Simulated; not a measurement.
# LaAlO3: how the settings move a single-point run

Aim: see which settings change the result for LaAlO3, by how much, and at what cost.

Computed with an electronic-structure code (reference: DFT, PBEsol, all-electron PAW with datasets made for the crystal, scalar-relativistic, unless a step's input says otherwise).

## (1) Starting point

Symmetry: Pm-3m, No. 221, cubic system. The conventional cell has a = 3.845 Å, b = 3.845 Å, c = 3.845 Å, α = 90.00°, β = 90.00°, γ = 90.00°. Around La (site symmetry m-3m) lie 12 O at 2.72 Å. Around Al (site symmetry m-3m) lie 6 O at 1.92 Å. O (site symmetry 4/mmm) has 2 Al at 1.92 Å and 4 La at 2.72 Å as nearest neighbours.

Coordinates:

```cif
data_structure
_symmetry_space_group_name_H-M 'P 1'
_symmetry_Int_Tables_number 1
_cell_length_a 3.8450
_cell_length_b 3.8450
_cell_length_c 3.8450
_cell_angle_alpha 90.000
_cell_angle_beta 90.000
_cell_angle_gamma 90.000
_cell_volume 56.84
loop_
_atom_site_label
_atom_site_type_symbol
_atom_site_fract_x
_atom_site_fract_y
_atom_site_fract_z
_atom_site_occupancy
La1 La 0.50000 0.50000 0.50000 1
Al1 Al 0.00000 0.00000 0.00000 1
O1 O 0.00000 0.50000 0.00000 1
O2 O 0.00000 0.00000 0.50000 1
O3 O 0.50000 0.00000 0.00000 1
```

## (2) Baseline

File input.yaml:

```yaml
crystal:
  lattice:
    - [3.8449753783, 0.0, 0.0]
    - [0.0, 3.8449753783, 0.0]
    - [0.0, 0.0, 3.8449753783]
  atoms:
    - { symbol: La, position: [0.5, 0.5, 0.5] }
    - { symbol: Al, position: [0.0, 0.0, 0.0] }
    - { symbol: O, position: [0.0, 0.5, 0.0] }
    - { symbol: O, position: [0.0, 0.0, 0.5] }
    - { symbol: O, position: [0.5, 0.0, 0.0] }
kpoints:
  mp_grid: { grid: [6, 6, 6] }
scf:
  occupations: { method: fermi_dirac, width: 0.01 }
hamiltonian:
  xc: pbesol
  pseudopotentials: { kind: all_electron, datasets: crystal }
output:
  forces: true
  stress: true
  eigenvalues: true
  efg: { contact_densities: true }
```

Started as:

```bash
$ dft run input.yaml --threads 2 --pin off --max-ram 6144MiB --backend cpu --events-out ev --progress --plain --runs-dir out
```

From the output:

```text
[...]
Basis set: ecut = 540 eV, 1647 PW (Γ), exchange–correlation on 60×60×60 points (8 copies of the dense FFT grid, shifted against one another)
[...]
k-points: 20 of 216
[...]
SCF iter   1: F=—  HF=-243752.167669 eV  |F-HF|=—  |Δ(HF+E_count)|=         —  Δρ=1.49e-1  dr2=1.36e1  ethr=4.35e-2  ⟨swp⟩=2.2  Hψ=2334  notcnv=0
preconditioner: auto → Resta (q_TF=auto, 2.479 Å⁻¹)  ε∞=4.1  [insulator: Δε(μ)=6.103 eV  Ē_g=15.817 eV  σ=0.010 eV  W_gap=1.00  n_scr=18 (ndim 8)  ℏωp=27.9 eV  f_vac=0.000  D(μ)=0.00/eV (n_scr^D=0)  ε∞_Penn≈4.1]
[...]
SCF iter   2: F=—  HF=-243748.745646 eV  |F-HF|=—  |Δ(HF+E_count)|=    3.42e0  Δρ=4.28e-2  dr2=4.58e-1  ethr=1.51e-3  ⟨swp⟩=6.2  Hψ=2239  notcnv=1  defer=20
[...]
SCF iter   8: F=—  HF=-243748.561800 eV  |F-HF|=—  |Δ(HF+E_count)|=   9.07e-7  Δρ=1.80e-5  dr2=1.97e-7  ethr=9.85e-9  ⟨swp⟩=3.9  Hψ=902  notcnv=0  defer=2
SCF iter   9: F=-243748.561800 eV  HF=-243748.561800 eV  |F-HF|=2.83e-8  |Δ(HF+E_count)|=   6.76e-8  Δρ=7.76e-6  dr2=4.26e-8  ethr=6.17e-10  ⟨swp⟩=3.7  Hψ=930  notcnv=0  defer=2
[...]
SCF converged after 9 iterations
Free energy (F): -243748.561801 eV
[...]
E sigma→0 (E₀):  -243748.561801 eV
[...]
Fermi energy:    14.936095 eV
[...]
  P = ⅓ Tr σ = -10.5529 GPa (-105.529 kbar)
[...]
```

Run time: 7.2 s. Hardware: 2 threads of Arm Neoverse V2, shared host; peak memory 0.72 GiB.

## (3) Again, with mp_grid.grid [5, 5, 5], occupations.method tetrahedron_uncorrected, width left out

input.yaml: that of step 2 with these lines changed.

```diff
@@ -12,5 +12,5 @@
 kpoints:
-  mp_grid: { grid: [6, 6, 6] }
+  mp_grid: { grid: [5, 5, 5] }
 scf:
-  occupations: { method: fermi_dirac, width: 0.01 }
+  occupations: { method: tetrahedron_uncorrected }
 hamiltonian:
```

Started as:

```bash
$ dft run input.yaml --threads 2 --pin off --max-ram 6144MiB --backend cpu --events-out ev --progress --plain --runs-dir out
```

Standard output:

```text
hamiltonian.pseudopotentials.datasets: crystal makes datasets for this crystal and solves the spheres of its atoms anew in each pass: cutoff 540.0 eV, the density's 2160.0 eV; for an error of 0.50 meV an atom under PBE, 2.5 meV for the cell; an energy difference from a run of another recipe may be off by several times the error for the cell, under r2SCAN by more, where some 0.1 meV an atom stays at smaller errors; O in spheres of 1.011 Å, 6 of its electrons in bands; Al in spheres of 0.905 Å, 3 of its electrons in bands, 8 on its site; La in spheres of 1.376 Å, 11 of its electrons in bands; only band paths and densities of states list, in semicore columns, the levels of the semicore shells that are solved separately: 2s of Al, 2p of Al
La: output.efg is read without spin–orbit coupling, which moves field gradients at and beside such atoms by some per cent and up to a factor of two; PAW files take it under magnetization.noncollinear and magnetization.spin_orbit
Engine: dft
Pseudopotentials: kind: all_electron
Pseudopotential: La, paw, valence charge 11, recommended cutoff 540 eV (normal), Koelling and Harmon's equation, gaussian nucleus
Pseudopotential: Al, paw, valence charge 11, recommended cutoff 540 eV (normal), Koelling and Harmon's equation, gaussian nucleus
Pseudopotential: O, paw, valence charge 6, recommended cutoff 540 eV (normal), Koelling and Harmon's equation, gaussian nucleus
Functional definition: PBEsol
  exchange = pbesol_x
  correlation = pbesol_c
davidson cushion auto → on  (no smearing: the cushion is to keep the highest requested band from converging to the state above it; pin scf.eigensolver.cushion to override)
Crystal: 5 atoms, lattice volume = 56.843 Å³
Basis set: ecut = 540 eV, 1647 PW (Γ), exchange–correlation on 60×60×60 points (8 copies of the dense FFT grid, shifted against one another)
Bands: 21, of which v1, the nominal top of the filled ones, is band 16 counted from 1 (15 counted from 0)
Symmetry: 48 space group operations
Space group: Pm-3m (ITA 221), of the structure as read, at distance tolerance 3.8e-5 Å
k-points: 10 of 125
Non-local potential: La, projectors of the file, l = 0: 2, l = 1: 2, l = 2: 1, l = 3: 2
Non-local potential: Al, projectors of the file, l = 0: 1, l = 1: 1
Non-local potential: O, projectors of the file, l = 0: 2, l = 1: 2
PAW form: soft (Blöchl's): semilocal exchange-correlation on the pseudo side does not see the compensation charge
PAW one-centre angular grid: La, 590 points (default); XC on its mesh's 1849 points in the sphere
PAW one-centre angular grid: Al, 110 points (default); XC on its mesh's 1865 points in the sphere
PAW one-centre angular grid: O, 110 points (default); XC on its mesh's 1949 points in the sphere
Initial density: superposition of atomic densities (neutral atoms: chi_scale 0, normalization atom)
Initial wavefunctions: pseudopotential atomic-orbital guess
Functional: x = pbesol(κ = 0.804, μ = 0.12345679012345678), c = pbesol(β = 0.046)
iter 1 solved again at ethr=4.38e-2 eV; its pass at ethr=1.00e-1 eV (dr2=1.40e1 eV) is discarded
SCF iter   1: F=—  HF=-243752.167926 eV  |F-HF|=—  |Δ(HF+E_count)|=         —  Δρ=1.49e-1  dr2=1.36e1  ethr=4.38e-2  ⟨swp⟩=2.5  Hψ=1243  notcnv=0
preconditioner: auto → Resta (q_TF=auto, 2.479 Å⁻¹)  ε∞=4.1  [insulator: Δε(μ)=6.220 eV  Ē_g=15.786 eV  n_scr=18 (ndim 8)  ℏωp=27.9 eV  f_vac=0.000  ε∞_Penn≈4.1]
iter 2 solved again at ethr=1.47e-3 eV; its pass at ethr=4.24e-2 eV (dr2=4.69e-1 eV) is discarded
SCF iter   2: F=—  HF=-243748.746553 eV  |F-HF|=—  |Δ(HF+E_count)|=    3.42e0  Δρ=4.30e-2  dr2=4.57e-1  ethr=1.47e-3  ⟨swp⟩=5.0  Hψ=1118  notcnv=0  defer=6
SCF iter   3: F=—  HF=-243748.600993 eV  |F-HF|=—  |Δ(HF+E_count)|=   1.46e-1  Δρ=2.15e-2  dr2=1.86e-1  ethr=1.43e-3  ⟨swp⟩=3.0  Hψ=484  notcnv=0  defer=7
SCF iter   4: F=—  HF=-243748.564160 eV  |F-HF|=—  |Δ(HF+E_count)|=   3.68e-2  Δρ=8.12e-3  dr2=2.31e-2  ethr=5.82e-4  ⟨swp⟩=2.8  Hψ=555  notcnv=0  defer=1
SCF iter   5: F=—  HF=-243748.561181 eV  |F-HF|=—  |Δ(HF+E_count)|=   2.98e-3  Δρ=1.32e-3  dr2=7.18e-4  ethr=7.23e-5  ⟨swp⟩=3.5  Hψ=525  notcnv=0
SCF iter   6: F=—  HF=-243748.561854 eV  |F-HF|=—  |Δ(HF+E_count)|=   6.73e-4  Δρ=2.93e-4  dr2=2.22e-5  ethr=2.24e-6  ⟨swp⟩=4.6  Hψ=723  notcnv=0
SCF iter   7: F=—  HF=-243748.561740 eV  |F-HF|=—  |Δ(HF+E_count)|=   1.14e-4  Δρ=5.86e-5  dr2=1.25e-6  ethr=6.92e-8  ⟨swp⟩=5.5  Hψ=678  notcnv=0  defer=3
SCF iter   8: F=-243748.561740 eV  HF=-243748.561740 eV  |F-HF|=1.46e-10  |Δ(HF+E_count)|=   3.74e-7  Δρ=1.19e-5  dr2=7.14e-8  ethr=3.91e-9  ⟨swp⟩=5.2  Hψ=616  notcnv=0  defer=3
SCF 1 converged in 8 iterations: F = -243748.561741 eV  dr2 = 7.14e-8
  Residual-converged pass: ⟨swp⟩=4.8  Hψ=739  notcnv=0  max |occ|·‖R‖ = 6.4e-6 eV (tolerance 6.7e-6 eV)  dr2=7.07e-8  dr2_onsite=4.77e-8  max |Δocc| = 0.0e0
SCF converged after 8 iterations
Free energy (F): -243748.561741 eV
Harris-Foulkes:  -243748.561741 eV  (|F-HF|=1.46e-10)
Internal energy: -243748.561741 eV  (E = F + TS)
E sigma→0 (E₀):  -243748.561741 eV
Past the cutoff: the bands carry plane waves up to 1.75 times it, of which those up to 1.5 times it add -0.000057 eV an atom, each by itself; the spheres take 0.000040 eV an atom off the energy for waves past 1.75 times it
By the cutoff:   a pressure is off by up to 0.005 GPa (1.2 times the spheres' own share and the shells' term, over an atom's volume, and 0.004 GPa: a bound that held against runs at twice the plane waves)
Past the cutoffs: a stress includes 0.0001 GPa for waves and charges beyond them, in addition to the slope of what the spheres take
In the spheres:  the bands' charges fall short by 5.1e-7 e at most (sound up to 1e-3), those of shells solved beside the bands by 2.3e-7 e (sound up to 5e-4)
Fermi energy:    13.111121 eV
--- Per-component energies (eV) ---
  The terms above E_closure are by the made datasets' own strengths, without shells solved beside the bands.
--- Forces (eV/Å), atoms counted from 1 ---
  atom   1  La     0.00000000     0.00000000     0.00000000
  atom   2  Al    -0.00000000     0.00000000     0.00000000
  atom   3  O      0.00000000     0.00000000    -0.00000000
  atom   4  O      0.00000000     0.00000000     0.00000000
  atom   5  O      0.00000000    -0.00000000    -0.00000000
  max |Σ_I F_I| component: 1.76e-29 eV/Å
--- Stress (GPa, compression-positive) ---
      -10.552479       0.000000       0.000000
       -0.000000     -10.552479       0.000000
        0.000000       0.000000     -10.552479
  P = ⅓ Tr σ = -10.5525 GPa (-105.525 kbar)
  It holds what live shells' own plane waves past their cutoff add
--- PAW observables at the nuclei: V_zz in 10²¹ V/m², potentials from the cell's mean, atoms counted from 1 ---
  atom   1  La V_zz =    +0.000000   η = 0.0000   by run symmetry: forbidden
            electrostatic potential = -9875.640844 V   contact ρ = 2243564.800846 e/Å³
  atom   2  Al V_zz =    -0.000000   η = 0.0000   by run symmetry: forbidden
            electrostatic potential = -1233.939231 V   contact ρ = 10042.429364 e/Å³
  atom   3  O  V_zz =    +1.821579   η = 0.0000   by run symmetry: allowed
            electrostatic potential = -627.933405 V   contact ρ = 2142.892684 e/Å³
  atom   4  O  V_zz =    +1.821579   η = 0.0000   by run symmetry: allowed
            electrostatic potential = -627.933405 V   contact ρ = 2142.892683 e/Å³
  atom   5  O  V_zz =    +1.821579   η = 0.0000   by run symmetry: allowed
            electrostatic potential = -627.933405 V   contact ρ = 2142.892684 e/Å³
--- Band table (eV; the first three rows and the last of 10) ---
  k-point 0: bands = ["-17.2713", "-4.5878", "-2.6097", "-2.6097", "-0.8154", "-0.8154", "-0.8154", "8.9514", "8.9514", "8.9514", "11.8871", "11.8871", "11.8871", "13.1072", "13.1072", "13.1072", "16.5994", "16.5994", "17.6347"]
  k-point 1: bands = ["-17.2448", "-4.6850", "-2.9710", "-2.5887", "-0.7637", "-0.7637", "-0.3625", "8.8853", "8.8853", "8.9953", "11.4053", "11.6716", "11.6716", "12.3516", "12.8580", "12.8580", "17.0398", "17.2086", "17.5722"]
  k-point 2: bands = ["-17.2012", "-4.9098", "-3.2424", "-2.5543", "-0.6771", "-0.6771", "0.1031", "8.7123", "8.7123", "9.3488", "10.8010", "11.0726", "11.6034", "11.6034", "12.3426", "12.3426", "17.3384", "17.4941", "17.6171"]
  k-point 9: bands = ["-17.0882", "-3.7204", "-3.3170", "-3.3170", "-1.1806", "-1.1806", "-0.8847", "6.2289", "10.4425", "10.7936", "10.7936", "11.5684", "11.5684", "12.9609", "12.9609", "13.1111", "17.4860", "17.4860", "17.5255"]
```

It took 4.6 s on 2 threads of Arm Neoverse V2, shared host; peak memory 0.64 GiB.

Changing the k-point mesh and smearing moves the energy by 0.0 meV/atom (σ→0 values), and the gap on the mesh goes from 3.34 to 3.49 eV. A gap read on a mesh depends on which points the mesh holds, so that change can be sampling alone. Cost: 8 SCF cycles against 9, 4.6 s against 7.2 s.

## (4) Side by side

```csv
run,ending,energy change,pressure (GPa),gap (eV),force (eV/Å),cycles,time
reference,converged,0,-10.6,3.34,0.00,9,7.2 s
"1: mp_grid.grid [5, 5, 5], occupations.method tetrahedron_uncorrected, width left out",converged,0.0 meV/atom (σ→0),-10.6,3.49,0.00,8,4.6 s
```

Residual by cycle in the longest SCF loop of each run; runs are numbered as in the table. The quantity is the density residual dr2, in eV.

```csv
cycle,reference,run 1
1,13.6,13.6
2,0.458,0.457
3,0.177,0.186
4,0.0247,0.0231
5,5.8e-4,7.2e-4
6,4.6e-5,2.2e-5
7,3.1e-6,1.3e-6
8,2.0e-7,7.1e-8
9,4.3e-8,-
```

**Reading.** Changing the k-point mesh and smearing moves the energy by 0.0 meV/atom (σ→0 values), and the gap on the mesh goes from 3.34 to 3.49 eV. A gap read on a mesh depends on which points the mesh holds, so that change can be sampling alone. Cost: 8 SCF cycles against 9, 4.6 s against 7.2 s. The gap of the reference lacks spin-orbit coupling, though the cell holds La.

The gaps are Kohn-Sham values of a semilocal functional, not quasiparticle or optical gaps.
